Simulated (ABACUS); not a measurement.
# ZnSe (Stilleite): equation of state with BLYP

The system is ZnSe (Stilleite).

```xyz
2
Lattice="0.0000 2.8338 2.8338 2.8338 0.0000 2.8338 2.8338 2.8338 0.0000" Properties=species:S:1:pos:R:3 pbc="T T T"
Se    4.2507    4.2507    4.2507
Zn    0.0000    0.0000    0.0000
```

```
Program                                       : ABACUS 3.10.1
Task                                          : equation of state
Functional                                    : BLYP
Potentials or basis                           : unnamed-code NC PBE
Cutoff                                        : 1361 eV
Density cutoff                                : 5442 eV
Basis                                         : DZP LCAO (the cutoffs set its grid)
k mesh                                        : 7 × 7 × 7
Occupations                                   : fermi-dirac, width 0.05 eV
Spin                                          : no spin polarisation
Orbital files                                 : Se Se_confined-atom_7au_2s2p2d.orb, Zn Zn_confined-atom_7au_3s2p2d1f.orb
Radial cutoff of the potentials (pseudo_rcut) : 10 bohr
SCF threshold on the density                  : 1e-07
Max SCF steps                                 : 100
Eigensolver                                   : genelpa
Mixing                                        : broyden
Mixing share                                  : 0.7
Symmetry key                                  : 1
Bands                                         : 22
```

```json
{
  "Equilibrium volume": "25.04 Å³/atom (rough: see the caveat)",
  "Bulk modulus": "49 GPa (rough)"
}
```

Energy against volume, from the lowest point:
| volume (Å³/atom) | energy (meV/atom) |
| --- | --- |
| 21.391 | 104.14 |
| 22.301 | 51.40 |
| 23.212 | 17.95 |
| 24.122 | 0.00 |

All runs of the series together: 24 s on 4 threads of Intel(R) Xeon(R) Platinum 8259CL CPU @ 2.50GHz (Skylake/Cascade Lake), on a shared host.

Caveat: the atomic orbitals were generated for these runs and aren't a published set; the minimum lies near or beyond the end of the volumes run; the potentials were made for another functional, which shifts forces and pressure; the basis of atomic orbitals isn't converged, which shifts pressures, moduli and gaps.
